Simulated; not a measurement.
The system is AsRu.

```
Ru As
1.0
     5.73150    0.00000    0.00000
     0.00000    3.34278    0.00000
     0.00000    0.00000    6.36869
Ru As
4 4
Direct
  0.00543 0.75000 0.20446
  0.99457 0.25000 0.79554
  0.50543 0.75000 0.29554
  0.49457 0.25000 0.70446
  0.80378 0.75000 0.56990
  0.19622 0.25000 0.43010
  0.30378 0.75000 0.93010
  0.69622 0.25000 0.06990
```

The cell is a database's computed one.

Base run:

| Quantity | Value |
| --- | --- |
| Program | unnamed code |
| Functional | PBEsol |
| Potentials or basis | built-in PAW |
| Cutoff | 420 eV (not typed: the program's choice for these potentials) |
| k mesh | 5 × 8 × 4 |
| Occupations | fermi-dirac, width 0.05 eV |
| Spin | no spin polarisation |
| Hubbard terms | Ru d U = 5 eV |

Its results: band gap on the k mesh none (metal or under the smearing width); pressure -5.7 GPa; largest force 0.449 eV/Å.

Problem. The run is repeated on the same cell with these changes: hubbard terms from Ru d U = 5 eV to Ru d U = 8 eV. What comes out?

Solution. Band gap on the k mesh none (metal or under the smearing width); pressure -4.0 GPa; largest force 0.777 eV/Å.

Caveats: U without spin polarisation on a metal has little footing; the PAW data sets come from PBE, with cores solved anew for the run's functional, which leaves a small shift of forces and pressure; the U is typed as a test and isn't derived for this compound.

Timing: of two timed runs behind this (PBEsol+U band structure; inputs of 8 atoms), the shorter took 23 s of wall time and the longer 25 s, on 4 threads of Arm Neoverse V1. Launch command: `dft run input.yaml --threads 4 --pin off --max-ram 11264MiB --backend cpu --events-out ev --progress --plain --runs-dir out`. The hosts were shared with other jobs. The program was a development build.
